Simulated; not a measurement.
Crystal: Ta2O5.

```xyz
7
Lattice="-2.6517 2.6517 4.7935 2.6517 -2.6517 4.7935 2.6517 2.6517 -4.7935" Properties=species:S:1:pos:R:3 pbc="T T T"
Ta    0.0000    0.0000    7.6880
Ta    0.0000    0.0000    1.8991
O     1.3259    1.3259    2.3968
O     1.3259    1.3259   -2.3968
O     1.3259   -1.3259    2.3968
O    -1.3259    1.3259    2.3968
O     0.0000    0.0000    0.0000
```

The cell comes from a database or a generator and needn't be the stable form of this composition.

```yaml
Program: an electronic-structure code
Task: relaxation of cell and atoms
Functional: PBEsol
Potentials_or_basis: built-in PAW
Cutoff: "420 eV (not typed: the program's choice for these potentials)"
k_mesh: 7 × 7 × 7
Occupations: fermi-dirac, width 0.05 eV
Spin: no spin polarisation
```

At the start: volume 19.26 Å³/atom.

Question: Where does the relaxation end?

Answer: It ends after 7 steps and the volume is 18.80 Å³/atom (-2.4 %); space group I4/mmm (No. 139, to 0.05 Å).

The path:
```
step  energy change (eV)  largest force (eV/Å)  volume (Å³)
   1              0.0000                0.1173       134.83
   2             -0.0586                0.0528       131.23
   3             -0.0582                0.0231       131.66
   4             -0.0581                0.0057       131.69
   5             -0.0498                0.0059       131.69
   6             -0.0501                0.0031       131.60
   7             -0.0498                0.0030       131.60
```

Final structure:
```xyz
7
Lattice="-2.6204 2.6204 4.7914 2.6204 -2.6204 4.7914 2.6204 2.6204 -4.7914" Properties=species:S:1:pos:R:3 pbc="T T T"
Ta    0.0000    0.0000    7.6984
Ta    0.0000    0.0000    1.8844
O     1.3102    1.3102    2.3957
O     1.3102    1.3102   -2.3957
O     1.3102   -1.3102    2.3957
O    -1.3102    1.3102    2.3957
O     0.0000    0.0000    0.0000
```

Caveat: the plane-wave basis is chosen anew once the cell has moved, so the energies of steps on either side of that aren't comparable; the pressure holds a Pulay correction of +0.5 GPa for the finite cutoff; the PAW data sets come from PBE, with cores solved anew for the run's functional, which leaves a small shift of forces and pressure.

Timing: the PBEsol cell relaxation behind this (7 atoms in its input) took 15 s on 4 threads of Arm Neoverse V2, with a peak memory of 0.56 GiB. The command was `dft run input.yaml --threads 4 --pin off --max-ram 11264MiB --backend cpu --events-out ev --progress --plain --runs-dir out`. The host was shared with other jobs. The program was a development build.
